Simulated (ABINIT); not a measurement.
Crystal: LaSe.

```xyz
2
Lattice="0.0000 3.0300 3.0300 3.0300 0.0000 3.0300 3.0300 3.0300 0.0000" Properties=species:S:1:pos:R:3 pbc="T T T"
La    0.0000    0.0000    0.0000
Se    3.0300    3.0300    3.0300
```

Base run:

- Program: ABINIT 10.8.3 (patched build)
- Functional: HCTH407
- Potentials or basis: JTH PAW PBE v2.0
- Cutoff: 680 eV
- k mesh: 8 × 8 × 8
- Occupations: fermi-dirac, width 0.05 eV
- Spin: no spin polarisation

Its results: band gap on the k mesh none (metal or under the smearing width); pressure 3.7 GPa.

Problem. After a change of settings the same cell gave: band gap on the k mesh none (metal or under the smearing width); pressure -1.4 GPa. Which change was it?
A. functional from HCTH407 to revPBE
B. functional from HCTH407 to BP86
C. functional from HCTH407 to LDA-PZ; potentials or basis from JTH PAW PBE v2.0 to JTH PAW LDA v2.0
D. functional from HCTH407 to PBEsol; k mesh from 8 × 8 × 8 to 6 × 6 × 6

Solution. D.

Caveats: the PAW data sets were made with another functional, which shifts forces and pressure a little; spin-orbit coupling is left out, which moves the levels of the heavy elements (some runs).

Runs at the PBE level aren't shown here.

Run times: 7 timed runs behind this (inputs of 2 atoms) needed 25 s to 2.9 min of wall time each (median 2.3 min), on one thread of Arm Neoverse V1. Of these: PBEsol single point, 25 s; BP86 band structure, 2.3 min; revPBE band structure, 2.3 min; HCTH407 band structure, 2.9 min. Each time covers all that its run computed. The hosts were shared, so the times are rough.
